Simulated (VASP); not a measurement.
Input of a VASP 6.6.1 run:

INCAR

```
  ALGO = Fast
  EDIFF = 1E-6
  ENCUT = 520
  GGA = PE
  ISIF = 2
  ISMEAR = 0
  LASPH = True
  LCHARG = True
  LELF = True
  LREAL = False
  LVHAR = True
  LWAVE = False
  NBANDS = 15
  NELM = 100
  PREC = Accurate
  SIGMA = 0.02
```

Contents of KPOINTS:

```
k-points
0
Gamma
  9 9 6
```

The input POSCAR:

```
SrTe
1.0
    4.5897388284      0.0000000000      0.0000000000
   -2.2948694142      3.9748304222      0.0000000000
    0.0000000000      0.0000000000      4.2199407495
Sr Te
1 1
Direct
    0.3333333333      0.6666666667      0.0000000000
    0.6666666667      0.3333333333      0.5000000000
```

Potentials or basis: VASP PAW PBE potentials, release 64 (Sr_sv, Te).

Run with:

```bash
$ cat potpaw_PBE.64/Sr_sv/POTCAR potpaw_PBE.64/Te/POTCAR > POTCAR
$ mpirun -np 1 vasp_std > vasp.out
```

Estimate the band gap on the k mesh.

1.84 eV, direct.

Estimate the pressure.

0.1 GPa.

Caveat: spin-orbit coupling is left out, which moves the levels of the heavy elements; an odd mesh through Γ misses points on the zone boundary, where band edges often lie.

Run time: the PBE single point behind this (2 atoms in its input) needed 38 s of wall time on one MPI rank of Intel Xeon Platinum 8488C (Sapphire Rapids). The host was shared with other jobs.
